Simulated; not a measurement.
**TaF3 (database structure): how the settings move a relaxation**

How sensitive is a relaxation of TaF3 (database structure) to its settings? A reference run comes first, then three runs with altered input.

Program: an electronic-structure code. Level of theory: reference: DFT r2SCAN, plane waves, PAW, scalar-relativistic, no spin polarisation. These are calculated values, not measurements.

1 further run of the same task is left out (it didn't finish).

### Step 1. Starting point

It takes space group Pm-3m (No. 221, cubic). The conventional cell has a = 3.933 Å, b = 3.933 Å, c = 3.933 Å, α = 90.00°, β = 90.00°, γ = 90.00°. Ta (site symmetry m-3m) is surrounded by 6 F at 1.97 Å. F (site symmetry 4/mmm) is surrounded by 2 Ta at 1.97 Å.

Structure file:

```cif
data_structure
_symmetry_space_group_name_H-M 'P 1'
_symmetry_Int_Tables_number 1
_cell_length_a 3.9333
_cell_length_b 3.9333
_cell_length_c 3.9333
_cell_angle_alpha 90.000
_cell_angle_beta 90.000
_cell_angle_gamma 90.000
_cell_volume 60.85
loop_
_atom_site_label
_atom_site_type_symbol
_atom_site_fract_x
_atom_site_fract_y
_atom_site_fract_z
_atom_site_occupancy
Ta1 Ta 0.00000 0.00000 0.00000 1
F1 F 0.50000 0.00000 0.00000 1
F2 F 0.00000 0.50000 0.00000 1
F3 F 0.00000 0.00000 0.50000 1
```

### Step 2. Baseline

Input file input.yaml:

```yaml
crystal:
  lattice:
    - [3.9332545, 0.0, 0.0]
    - [0.0, 3.9332545, 0.0]
    - [0.0, 0.0, 3.9332545]
  atoms:
    - { symbol: Ta, position: [0.0, 0.0, 0.0] }
    - { symbol: F, position: [0.5, 0.0, 0.0] }
    - { symbol: F, position: [0.0, 0.5, 0.0] }
    - { symbol: F, position: [0.0, 0.0, 0.5] }
  symmetry: { tolerance: 0.0003 }
kpoints:
  mp_grid: { grid: [5, 5, 5], shift: [0, 0, 0] }
magnetization:
  spin_polarized: false
scf:
  occupations: { method: fermi_dirac, width: 0.0573 }
hamiltonian:
  pseudopotentials: { kind: paw }
  xc: r2scan
basis:
  ecutwfc: 500
output:
  forces: true
  stress: true
  eigenvalues: true
relax:
  max_steps: 40
  cell: {}
```

Started as:

```console
> dft run input.yaml --threads 1 --pin off --max-ram 2560MiB --backend cpu --events-out ev --progress --plain --runs-dir out
```

The log of the run (excerpt; [...] marks lines left out):

```text
Warning: RAYON_NUM_THREADS=1 ignored (pool sized by the plan → 1); use --threads N
[...]
Pseudopotentials: kind: paw
Pseudopotential: Ta, paw, valence charge 13, recommended cutoff 500 eV (meta_gga), Ta.paw
Pseudopotential: F, paw, valence charge 7, recommended cutoff 500 eV (meta_gga), F.paw
Functional definition: r2SCAN
[...]
Crystal: 4 atoms, lattice volume = 60.849 Å³
Basis set: ecut = 500 eV, 1551 PW (Γ), exchange–correlation on 120×120×120 points (64 copies of the dense FFT grid, shifted against one another)
Bands: 21, of which v1, the nominal top of the filled ones, is band 17 counted from 1 (16 counted from 0)
Symmetry: 48 space group operations
Space group: Pm-3m (ITA 221), of the structure as read, at distance tolerance 1.2e-3 Å
k-points: 10 of 125
[...]
SCF iter   1: F=—  HF=-12374.737678 eV  |F-HF|=—  |Δ(HF+E_count)|=         —  Δρ=7.02e-3  dr2=2.12e-2  dr2_τ=1.71e-1  ethr=1.77e-3  ⟨swp⟩=6.0  Hψ=1006  notcnv=0
[...]
relax step   1: F+E_penalty+E_count = -12374.84508883 eV  Δ(F+E_penalty+E_count) = +0.000e0 eV  max|allowed force component| = 1.958e-28 eV/Å  Δτ_max = 0.0000 Å  P = +17.540 GPa  Ω = 60.849 Å³  (6 SCF iters, dr2 threshold 1.00e-7 eV, accepted)
[...]
SCF converged after 5 iterations
Free energy (F): -12375.215060 eV
[...]
E sigma→0 (E₀):  -12375.198513 eV
Entropy (-TS):   -0.033094 eV (-8.274 meV/atom)
Fermi energy:    8.045056 eV
[...]
--- Forces (eV/Å), atoms counted from 1 ---
  atom   1  Ta     0.00000000    -0.00000000    -0.00000000
  atom   2  F      0.00000000     0.00000000     0.00000000
  atom   3  F      0.00000000    -0.00000000     0.00000000
  atom   4  F     -0.00000000     0.00000000     0.00000000
[...]
--- Stress (GPa, compression-positive) ---
       -0.000157       0.000000       0.000000
        0.000000      -0.000157       0.000000
        0.000000       0.000000      -0.000157
  P = ⅓ Tr σ = -0.0002 GPa (-0.002 kbar)
--- Band table (eV; the first three rows and the last of 10) ---
[... band rows left out ...]
[...]
--- Relaxed structure (5 steps of the walk, 5 accepted, 2 SCFs on fresh bases) ---
  F+E_penalty+E_count = -12375.21506035 eV   max|allowed force component| = 1.072e-29 eV/Å   (the final SCF, on the basis selected at the relaxed cell)
  cell:  # Å, volume = 68.3875 Å³
    - [4.089392576886211, -5.7777898331617076e-34, 0.0]
    - [-5.7777898331617076e-34, 4.089392576886211, -2.5679065925163143e-34]
    - [-2.5679065925163143e-34, -2.5679065925163143e-34, 4.089392576886211]
  atoms:
    - { symbol: Ta, position: [-9.79306040017209e-34, 9.7930604001719e-35, -1.6321767333600847e-35] }
    - { symbol: F, position: [0.5000000000000001, -8.160883666809156e-34, -1.632176733361569e-35] }
    - { symbol: F, position: [7.181577626791958e-34, 0.5000000000000001, -1.6321767333626824e-35] }
    - { symbol: F, position: [5.875836240102294e-34, 4.243659506740783e-34, 0.5000000000000001] }
```

It took 9.7 s on 1 thread of Intel Xeon 6975P-C (Granite Rapids), shared host; peak memory 0.47 GiB.

### Step 3. Variant: accuracy high

Edit input.yaml of step 2 so:

```diff
@@ -29 +29,2 @@
   cell: {}
+accuracy: high
```

Started as:

```console
> dft run input.yaml --threads 1 --pin off --max-ram 2560MiB --backend cpu --events-out ev --progress --plain --runs-dir out
```

The log of the run (excerpt; [...] marks lines left out):

```text
Warning: RAYON_NUM_THREADS=1 ignored (pool sized by the plan → 1); use --threads N
[...]
[... 4 set-up lines as earlier in the session ...]
[...]
Crystal: 4 atoms, lattice volume = 60.849 Å³
Basis set: ecut = 500 eV, 1551 PW (Γ), exchange–correlation on 180×180×180 points (125 copies of the dense FFT grid, shifted against one another)
Bands: 21, of which v1, the nominal top of the filled ones, is band 17 counted from 1 (16 counted from 0)
[... 2 set-up lines as earlier in the session ...]
k-points: 10 of 125
[...]
       -0.000000       0.000058      -0.000000
       -0.000000      -0.000000       0.000058
  P = ⅓ Tr σ = 0.0001 GPa (0.001 kbar)
--- Band table (eV; the first three rows and the last of 10) ---
[... band rows left out ...]
[...]
--- Relaxed structure (5 steps of the walk, 5 accepted, 2 SCFs on fresh bases) ---
  F+E_penalty+E_count = -12375.21508132 eV   max|allowed force component| = 2.143e-29 eV/Å   (the final SCF, on the basis selected at the relaxed cell)
  cell:  # Å, volume = 68.3873 Å³
    - [4.089390332365163, 9.790143883968448e-34, 3.3382785702712086e-33]
    - [9.790143883968448e-34, 4.089390332365163, 5.135813185032629e-34]
    - [3.3382785702712086e-33, 5.135813185032629e-34, 4.089390332365163]
  atoms:
    - { symbol: Ta, position: [-1.9586120800342265e-33, 1.3057413866895004e-34, -8.160883666809757e-35] }
    - { symbol: F, position: [0.49999999999999994, -7.834448320136856e-34, -8.160883666808777e-35] }
    - { symbol: F, position: [1.5668896640273422e-33, 0.49999999999999994, -8.160883666808783e-35] }
    - { symbol: F, position: [6.528706933447021e-34, 1.9586120800344343e-34, 0.49999999999999994] }
```

Wall time 13 s (1 thread of Intel Xeon 6975P-C (Granite Rapids), shared host); peak memory 0.72 GiB.

Changing the accuracy level leaves the energy as it was (0.0 meV/atom).

### Step 4. Changing settings: xc pbe

Edit input.yaml of step 2 so:

```diff
@@ -19,3 +19,3 @@
   pseudopotentials: { kind: paw }
-  xc: r2scan
+  xc: pbe
 basis:
@@ -26,2 +26,6 @@
   eigenvalues: true
+  write_density: true
+  write_potential: true
+  elf: true
+  volumetric_format: npy
 relax:
```

Started as:

```console
> dft run input.yaml --threads 1 --pin off --max-ram 2560MiB --backend cpu --events-out ev --progress --plain --runs-dir out
```

The log of the run (excerpt; [...] marks lines left out):

```text
Warning: RAYON_NUM_THREADS=1 ignored (pool sized by the plan → 1); use --threads N
[...]
[... 1 set-up line as earlier in the session ...]
Pseudopotential: Ta, paw, valence charge 13, recommended cutoff 420 eV (normal), Ta.paw
Pseudopotential: F, paw, valence charge 7, recommended cutoff 420 eV (normal), F.paw
Functional definition: PBE
[...]
Crystal: 4 atoms, lattice volume = 60.849 Å³
Basis set: ecut = 500 eV, 1551 PW (Γ), exchange–correlation on 60×60×60 points (8 copies of the dense FFT grid, shifted against one another)
Bands: 21, of which v1, the nominal top of the filled ones, is band 17 counted from 1 (16 counted from 0)
[... 2 set-up lines as earlier in the session ...]
k-points: 10 of 125
[...]
SCF iter   1: F=—  HF=-12358.053671 eV  |F-HF|=—  |Δ(HF+E_count)|=         —  Δρ=3.71e-3  dr2=1.07e-2  ethr=1.77e-3  ⟨swp⟩=6.0  Hψ=1001  notcnv=0
[...]
        0.001667       0.000000       0.000000
        0.000000       0.001667      -0.000000
        0.000000      -0.000000       0.001667
  P = ⅓ Tr σ = 0.0017 GPa (0.017 kbar)
--- Band table (eV; the first three rows and the last of 10) ---
[... band rows left out ...]
[...]
--- Relaxed structure (5 steps of the walk, 5 accepted, 2 SCFs on fresh bases) ---
  F+E_penalty+E_count = -12358.57522655 eV   max|allowed force component| = 8.579e-30 eV/Å   (the final SCF, on the basis selected at the relaxed cell)
  cell:  # Å, volume = 70.1207 Å³
    - [4.123652445563689, -8.024708101613482e-36, -1.2879656503089638e-33]
    - [-2.648153673532449e-34, 4.123652445563689, 2.5679065925163143e-34]
    - [2.527783052008247e-34, 2.5679065925163143e-34, 4.123652445563689]
  atoms:
    - { symbol: Ta, position: [-1.5995331986946596e-33, -8.160883666808678e-35, 4.89653020008552e-35] }
    - { symbol: F, position: [0.5, -4.0804418334046184e-34, 1.1425237133532537e-34] }
    - { symbol: F, position: [4.89653020008533e-34, 0.5, 1.1425237133533279e-34] }
    - { symbol: F, position: [7.508012973464643e-34, -4.080441833404647e-34, 0.5] }
```

Run time: 5.1 s. Hardware: 1 thread of Intel Xeon 6975P-C (Granite Rapids), shared host; peak memory 0.37 GiB.

A change of functional puts the total energy on another scale; the final volume goes from 68.39 to 70.12 Å³.

### Step 5. Changing settings: ecutwfc 450 eV

Edit input.yaml of step 2 so:

```diff
@@ -21,3 +21,3 @@
 basis:
-  ecutwfc: 500
+  ecutwfc: "450 eV"
 output:
```

Started as:

```console
> dft run input.yaml --threads 1 --pin off --max-ram 2560MiB --backend cpu --events-out ev --progress --plain --runs-dir out
```

The log of the run (excerpt; [...] marks lines left out):

```text
Warning: basis.ecutwfc = 450 eV is below the records' recommended 500 eV, and the density's cutoff is lower with it unless basis.ecutrho_ratio is high enough to keep the records' density cutoff: compare with a run at a higher cutoff
Warning: RAYON_NUM_THREADS=1 ignored (pool sized by the plan → 1); use --threads N
[...]
[... 4 set-up lines as earlier in the session ...]
[...]
Crystal: 4 atoms, lattice volume = 60.849 Å³
Basis set: ecut = 450 eV, 1357 PW (Γ), exchange–correlation on 120×120×120 points (64 copies of the dense FFT grid, shifted against one another)
Bands: 21, of which v1, the nominal top of the filled ones, is band 17 counted from 1 (16 counted from 0)
[... 2 set-up lines as earlier in the session ...]
k-points: 10 of 125
[...]
  atom   4  F      0.00000000     0.00000000     0.00000000
[...]
--- Stress (GPa, compression-positive) ---
        0.018375      -0.000000      -0.000000
       -0.000000       0.018375      -0.000000
       -0.000000      -0.000000       0.018375
  P = ⅓ Tr σ = 0.0184 GPa (0.184 kbar)
--- Band table (eV; the first three rows and the last of 10) ---
[... band rows left out ...]
[...]
--- Relaxed structure (5 steps of the walk, 5 accepted, 2 SCFs on fresh bases) ---
  F+E_penalty+E_count = -12375.21070871 eV   max|allowed force component| = 4.561e-30 eV/Å   (the final SCF, on the basis selected at the relaxed cell)
  cell:  # Å, volume = 68.3800 Å³
    - [4.089243874121141, 1.701238117542058e-33, 1.6691392851356043e-33]
    - [2.0864241064195053e-33, 4.089243874121141, 0.0]
    - [1.925929944387236e-33, 2.5679065925163143e-34, 4.089243874121141]
  atoms:
    - { symbol: Ta, position: [-5.549400893430668e-34, 1.6321767333618625e-34, 4.896530200085205e-35] }
    - { symbol: F, position: [0.5, -7.508012973464493e-34, 4.896530200085198e-35] }
    - { symbol: F, position: [1.0119495746843183e-33, 0.5, 4.896530200085624e-35] }
    - { symbol: F, position: [4.896530200085244e-34, 3.5907888133961717e-34, 0.5] }
```

Run time: 8.9 s. Hardware: 1 thread of Intel Xeon 6975P-C (Granite Rapids), shared host; peak memory 0.46 GiB.

Changing the cutoff moves the energy by +1.1 meV/atom. The lower cutoff gives the higher energy: the smaller basis describes the state less well. The log warns that the cutoff is under what these potentials recommend, so the shift is basis error.

### Step 6. All runs together

```csv
run,ending,energy change,pressure (GPa),gap (eV),force (eV/Å),cycles,time
reference,converged,0,0.0,0.00,0.00,39,9.7 s
1: accuracy high,converged,0.0 meV/atom,0.0,0.00,0.00,39,13 s
2: xc pbe,converged,not comparable,0.0,0.00,0.00,40,5.1 s
3: ecutwfc 450 eV,converged,+1.1 meV/atom,0.0,0.00,0.00,39,8.9 s
```

Times don't compare one to one where runs were asked for different outputs or read a saved state (see the inputs); cycles may leave out searches for a lower state.

What this shows: Of the converged runs whose energies compare with the reference's, «ecutwfc 450 eV» moves the energy most (+1.1 meV/atom) and «accuracy high» least (0.0 meV/atom). Run 3 ran under the cutoff that the potentials recommend, as the log warns, so basis error is mixed into its values.

Caveats on the reference run: its mesh is coarse for a cell with so small a gap or none.
